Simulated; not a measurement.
Relaxed bulk LiBeSb:

```yaml
crystal:
  lattice:
    - [4.16451, 0.00000, 0.00000]
    - [-2.08225, 3.60657, 0.00000]
    - [0.00000, 0.00000, 6.77056]
  atoms:
    - { symbol: Li, position: [0.00000, 0.00000, 0.15261] }
    - { symbol: Li, position: [0.00000, 0.00000, 0.65261] }
    - { symbol: Be, position: [0.33333, 0.66667, 0.00729] }
    - { symbol: Be, position: [0.66667, 0.33333, 0.50729] }
    - { symbol: Sb, position: [0.33333, 0.66667, 0.39010] }
    - { symbol: Sb, position: [0.66667, 0.33333, 0.89010] }
```

Miller indices refer to the conventional cell of P6_3mc (No. 186), a = 4.165 Å, b = 4.165 Å, c = 6.771 Å, α = 90.00°, β = 90.00°, γ = 120.00°. The bulk's gap is 0.89 eV.

The (001) slab of 12 planes, 11.9 Å thick with 15 Å of vacuum as cut; outer planes Li (top) and Sb (bottom).

Method: DFT PBE, scalar-relativistic, plane waves, PAW. Cutoff 420 eV; k points 9×9×1 on the computed 12-atom cell (Γ-centred); Gaussian smearing, width 0.05 eV; no spin polarisation. The cell repeats along c with a dipole correction in the vacuum.

This cut of an insulator is polar or leaves open shells, so the slab is metallic here; real surfaces compensate by reconstruction or adsorbates. The slab's middle planes relax by over 3 % too, so it holds no bulk-like region.

With the atoms at the bulk's places:

For the slab as cut, the surface energy (mean of both faces) is 1.28 J/m². The gap of the slab on the mesh is none (metal or semimetal). The work function is 3.07 eV (top), 5.24 eV (bottom) and the dipole of the slab along +c, per cell is 0.18 e·Å.

Q: What changes when all atoms relax within this surface cell and its symmetry?

A: The energy falls by 0.098 J/m² a face, and the largest move is 0.29 Å.

```
Surface energy (mean of both faces)   : 1.18 J/m²
Gap of the slab on the mesh           : none (metal or semimetal)
Work function                         : 2.53 eV (top), 5.30 eV (bottom)
Dipole of the slab along +c, per cell : 0.23 e·Å
```

| plane (bottom to top) | atoms | spacing to next, bulk (Å) | relaxed (Å) | change (%) |
| --- | --- | --- | --- | --- |
| 1 | Sb | 0.793 | 0.666 | -16.0 |
| 2 | Be | 0.984 | 0.959 | -2.5 |
| 3 | Li | 1.608 | 1.807 | +12.4 |
| 4 | Sb | 0.793 | 0.730 | -7.9 |
| 5 | Be | 0.984 | 0.969 | -1.6 |
| 6 | Li | 1.608 | 1.755 | +9.1 |
| 7 | Sb | 0.793 | 0.626 | -21.2 |
| 8 | Be | 0.984 | 1.165 | +18.4 |
| 9 | Li | 1.608 | 1.805 | +12.3 |
| 10 | Sb | 0.793 | 0.450 | -43.3 |
| 11 | Be | 0.984 | 1.199 | +21.8 |
| 12 | Li |  |  |  |

Spin-orbit coupling is left out, which matters for the bands of heavy elements. In some of the runs charge leaks into the vacuum, so their work functions can be off.

Wall time of the runs, where recorded: PBE single point (12 atoms), 16 s on one thread (processor not recorded); PBE cell relaxation (6 atoms), 26 s on one thread of Intel Xeon 6975P-C (Granite Rapids); PBE relaxation (12 atoms), 87 s on one thread (processor not recorded). The times give a sense of scale, and aren't a controlled comparison. Some hosts were shared with other jobs. The program was a development build.
